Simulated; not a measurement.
Ba2NCl (R-3m) from a database structure at its r2SCAN geometry, run at 2 levels of theory. Non-magnetic throughout; all numbers are computed.

The PBE+SOC input:
```yaml
crystal:
  lattice:
    - [2.0515724943, 1.1844759318, 7.6233861799]
    - [-2.0515724943, 1.1844759318, 7.6233861799]
    - [0.0, -2.3689518636, 7.6233861799]
  atoms:
    - { symbol: Ba, position: [0.2310426254, 0.2310426254, 0.2310426254] }
    - { symbol: Ba, position: [0.7689573746, 0.7689573746, 0.7689573746] }
    - { symbol: "N", position: [0.5, 0.5, 0.5] }
    - { symbol: Cl, position: [0.0, 0.0, 0.0] }
kpoints:
  mp_grid: { grid: [8, 8, 8] }
  band_path:
    path:
      - [0.0, 0.0, 0.0]
      - [0.5, 0.5, 0.5]
      - [0.8172392821, 0.1827607179, 0.5]
      - [0.5, -0.1827607179, 0.1827607179]
      - [0.5, 0.0, 0.0]
      - [0.341380359, -0.341380359, 0.0]
      - [0.658619641, 0.0, 0.341380359]
      - [0.5, 0.0, 0.5]
      - [0.0, 0.5, 0.5]
    npoints: 1
hamiltonian:
  xc: pbe
scf:
  occupations: { method: fermi_dirac, width: 0.02 }
  n_extra_bands: 10
magnetization:
  noncollinear: true
  spin_orbit: true
output:
  forces: true
  stress: true
  eigenvalues: true
```

Main results, then, where recorded, the levels near the gap in eV from the Fermi energy (columns number the bands from 0), one row a point of the path (Γ, T, H₂, H₀, L, S₀, S₂, F, F):
```
Crystal: 4 atoms, lattice volume = 111.151 Å³
Symmetry: 12 space group operations + 12 with time reversal
Magnetic group: BNS 166.98 (UNI 1328)
```
```
Basis set: ecut = 420 eV, 2173 PW (Γ), FFT grids on a1−a3, a2−a3, a3
Bands: 42, of which v1, the nominal top of the filled ones, is band 32 counted from 1 (31 counted from 0)
k-points: 65 of 512
Free energy (F): -13377.473200 eV
Fermi energy:    8.526757 eV
--- Forces (eV/Å), atoms counted from 1 ---
  atom   1  Ba      0.00000      0.00000      0.01786
  atom   2  Ba      0.00000      0.00000    -0.01786
  atom   3  N       0.00000      0.00000      0.00000
  atom   4  Cl      0.00000      0.00000      0.00000
--- Stress (GPa, compression-positive) ---
        0.595986       0.000000       0.000000
        0.000000       0.595986       0.000000
        0.000000       0.000000       0.661118
  P = ⅓ Tr σ = 0.6177 GPa (6.177 kbar)
```
```tsv
band_26	band_27	band_28	band_29	band_30	band_31	band_32	band_33	band_34	band_35	band_36	band_37
-1.718	-1.718	-1.183	-1.183	-1.163	-1.163	1.262	1.262	2.222	2.222	2.758	2.758
-1.968	-1.968	-1.255	-1.255	-1.242	-1.242	2.100	2.100	2.380	2.380	2.991	2.991
-0.946	-0.946	-0.877	-0.877	-0.712	-0.712	2.248	2.248	2.273	2.273	2.994	2.994
-0.946	-0.946	-0.877	-0.877	-0.712	-0.712	2.248	2.248	2.273	2.273	2.994	2.994
-1.508	-1.508	-0.925	-0.925	-0.656	-0.656	1.060	1.060	2.334	2.334	3.493	3.493
-0.941	-0.941	-0.864	-0.864	-0.707	-0.707	2.230	2.230	2.432	2.432	2.836	2.836
-0.941	-0.941	-0.864	-0.864	-0.707	-0.707	2.230	2.230	2.432	2.432	2.836	2.836
-1.274	-1.274	-0.835	-0.835	-0.534	-0.534	0.519	0.519	3.092	3.092	3.431	3.431
-1.274	-1.274	-0.835	-0.835	-0.534	-0.534	0.519	0.519	3.092	3.092	3.431	3.431
```

The PBE+SOC gap is direct at F: 1.05 eV.

r2SCAN. Against the first input these blocks differ (the band path and keys that only write files left aside):
```yaml
hamiltonian:
  xc: r2scan
scf:
  occupations: { method: fixed }
  n_extra_bands: 5
```
(magnetization left out)

```
Basis set: ecut = 500 eV, 2829 PW (Γ), FFT grids on a1−a3, a2−a3, a3
Bands: 21, of which v1, the nominal top of the filled ones, is band 16 counted from 1 (15 counted from 0)
k-points: 65 of 512
Free energy (F): -13403.623941 eV
Fermi energy:    7.915662 eV
--- Forces (eV/Å), atoms counted from 1 ---
  atom   1  Ba      0.00000      0.00000    -0.00012
  atom   2  Ba      0.00000      0.00000      0.00012
  atom   3  N       0.00000      0.00000      0.00000
  atom   4  Cl      0.00000      0.00000      0.00000
--- Stress (GPa, compression-positive) ---
       -0.004060       0.000000       0.000000
        0.000000      -0.004060       0.000000
        0.000000       0.000000       0.011638
  P = ⅓ Tr σ = 0.0012 GPa (0.012 kbar)
```
```tsv
band_13	band_14	band_15	band_16	band_17	band_18
-1.176	-0.660	-0.660	2.204	3.013	3.633
-1.395	-0.731	-0.731	2.876	3.247	3.895
-0.369	-0.319	-0.189	3.037	3.096	3.855
-0.369	-0.319	-0.189	3.037	3.096	3.855
-0.927	-0.384	-0.112	1.849	3.068	4.412
-0.361	-0.308	-0.183	3.027	3.257	3.685
-0.361	-0.308	-0.183	3.027	3.257	3.685
-0.709	-0.299	0.000	1.262	3.982	4.268
-0.709	-0.299	0.000	1.262	3.982	4.268
```

r2SCAN gives a direct gap of 1.26 eV at F. The mean stress is close to zero (0.00 GPa).

Totals of different functionals, or with and without spin-orbit coupling, can't be compared.

Only the levels marked +SOC include spin-orbit coupling.

Cost: 5 timed runs behind this (inputs of 4 atoms) needed 5.6 to 38 s of wall time each (median 12 s), on 2 threads of Arm Neoverse V2. For example: PBE band structure, 5.6 s; PBE relaxation, 11 s; r2SCAN single point, 12 s; r2SCAN relaxation, 34 s. Launch command: `dft run input.yaml --threads 2 --pin off --max-ram 2211MiB --backend cpu --events-out ev --progress --plain --runs-dir out`. Each time covers all that its run computed. The hosts were shared, so the times are rough. The program was a development build.
